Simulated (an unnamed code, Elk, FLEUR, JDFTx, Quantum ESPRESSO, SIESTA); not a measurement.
## PbSe: 7 runs at one level of theory

```
CELL_PARAMETERS angstrom
0.00000 3.06065 3.06065
3.06065 0.00000 3.06065
3.06065 3.06065 0.00000
ATOMIC_POSITIONS crystal
Pb 0.00000 0.00000 0.00000
Se 0.50000 0.50000 0.50000
```

Alike in all runs: task equation of state; functional LDA; k mesh 8 × 8 × 8; occupations fermi-dirac, width 0.05 eV; no spin polarisation; no spin-orbit coupling. LDA stands for any of its common fits.

| program and potentials | plane-wave cutoff (eV) | notes | equilibrium volume (Å³/atom) | bulk modulus (GPa) |
| --- | --- | --- | --- | --- |
| Elk, all-electron APW+lo, large basis | - | - | 27.56 | 57.2 |
| SIESTA, files PseudoDojo sr-lda-0.4.1-standard, DZP (energy shift 0.003 Ry; two zetas on semicore shells) | - | atomic basis | 28.30 | 56.8 |
| FLEUR, all-electron, FLAPW | - | - | 27.53 | 57.2 |
| JDFTx, PseudoDojo-SR-LDA-0.4.1-standard | 1170 | - | 27.53 | 57.4 |
| Quantum ESPRESSO, PseudoDojo 0.4.1 SR LDA standard | 1170 | - | 27.53 | 57.4 |
| Quantum ESPRESSO, GBRV 1.5 LDA | 612 | - | 27.49 | 57.7 |
| unnamed code, all-electron LAPW, scalar-relativistic | - | - | 27.54 | 57.3 |

The equilibrium volume spans 27.49 (Quantum ESPRESSO, GBRV 1.5 LDA) to 28.30 Å³/atom (SIESTA, files PseudoDojo sr-lda-0.4.1-standard, DZP (energy shift 0.003 Ry; two zetas on semicore shells)), with all-electron results at 27.53 to 27.56. The bulk modulus spans 56.8 (SIESTA, files PseudoDojo sr-lda-0.4.1-standard, DZP (energy shift 0.003 Ry; two zetas on semicore shells)) to 57.7 GPa (Quantum ESPRESSO, GBRV 1.5 LDA), with all-electron results at 57.2 to 57.3. Rows in atomic bases carry the error of their basis and grid, which can be large.

Differences between rows come from potentials, basis sets and numerical settings, since the functional is the same but for its coding. Runs on potential files found faulty are left out.

Wall times with 2 atoms in the input, where recorded: LDA equation of state in the unnamed code, 57 s on one thread, on Arm Neoverse V1 or Arm Neoverse V2. The hosts were shared, and the unnamed code was a development build. Quantum ESPRESSO was version 7.5.
